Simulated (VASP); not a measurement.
Runs of VASP 6.6.1 on MgO2. The structure is cubic, space group Pa-3 (No. 205). Conventional cell: a = 4.829 Å, b = 4.829 Å, c = 4.829 Å, α = 90.00°, β = 90.00°, γ = 90.00°. Around Mg (site symmetry -3) lie 6 O at 2.07 Å. O (site symmetry 3) is surrounded by 1 O at 1.50 Å. The cell is a database's computed one.

```csv
level,gap on the mesh (eV),pressure (GPa),relaxed volume (Å³/atom),largest force (eV/Å)
revPBE+D3(BJ),3.93,0.0,(c),-
PBEsol+rVV10,3.90,0.1,9.37,-
revPBE+D3,3.82,0.0,9.78,-
revPBE+D4,3.88,-0.1,9.58,0.02
PBEsol+D4,3.93,0.0,(a),-
RPBE+D3(BJ),4.19,0.0,8.93,-
RPBE+D4,3.88,0.0,(b),0.01
RPBE+D3,3.82,0.0,9.82,-
```

Alike in all rows: task relaxation of cell and atoms; potentials or basis VASP PAW PBE potentials, release 64 (Mg, O); no spin polarisation; cell relaxed; k mesh 6 × 6 × 6; cutoff (eV) 600; smearing fermi-dirac 0.05 eV.

Estimate the missing entries.

(a) 9.31; (b) 9.62; (c) 9.51.

Caveats: the PAW data sets were made with another functional, which shifts forces and pressure a little.

A k mesh can miss the band edges.

Runs at the PBE level aren't shown here.

Run times: 8 timed runs behind this (inputs of 12 atoms) needed 4.4 to 6.7 min of wall time each (median 5.4 min), on one MPI rank of Intel Xeon Platinum 8375C (Ice Lake). Of these: revPBE+D3(BJ) cell relaxation, 4.4 min; RPBE+D3(BJ) cell relaxation, 6.7 min. This isn't a like-for-like benchmark. The hosts were shared with other jobs.
